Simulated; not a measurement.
Space group C222 (No. 21). a = 6.088 Å, b = 6.103 Å, c = 4.153 Å, α = 90.00°, β = 90.00°, γ = 90.00°
| atom | site | symmetry | x | y | z |
| --- | --- | --- | --- | --- | --- |
| Rb | 2a | 222 | 0.0000 | 0.0000 | 0.0000 |
| B | 2c | 222 | 0.5000 | 0.0000 | 0.5000 |
| H | 8l | 1 | 0.6169 | 0.8832 | 0.6700 |

Equation of state of this RbBH₄ structure (not necessarily the ground state), with shape and atoms relaxed at each volume where symmetry leaves them free. Theory: DFT PBEsol, scalar-relativistic, plane waves, PAW.

Plane waves to 420 eV, a k mesh through Γ of 6×6×6 on the computed 6-atom cell and Gaussian smearing (0.02 eV); no spin polarisation.

| V (Å³/atom) | E − E(largest V) (meV/atom) | P (GPa) | gap on mesh (eV) |
| --- | --- | --- | --- |
| 12.087 | 0.43 | 1.05 | 5.12 |
| 12.473 | -1.37 | 0.48 | 5.15 |
| 12.858 | -1.91 | -0.01 | 5.17 |
| 13.244 | -1.40 | -0.40 | 5.20 |
| 13.630 | 0.00 | -0.74 | 5.21 |

Task: Fit a third-order Birch–Murnaghan equation to E(V).

Result: V0 = 12.85 Å³/atom, B0 = 15 GPa, B0' = 4.7.

Cost: 5 runs of about 1 core-minutes in all, on Intel Xeon 6975P-C (Granite Rapids) (shared hosts).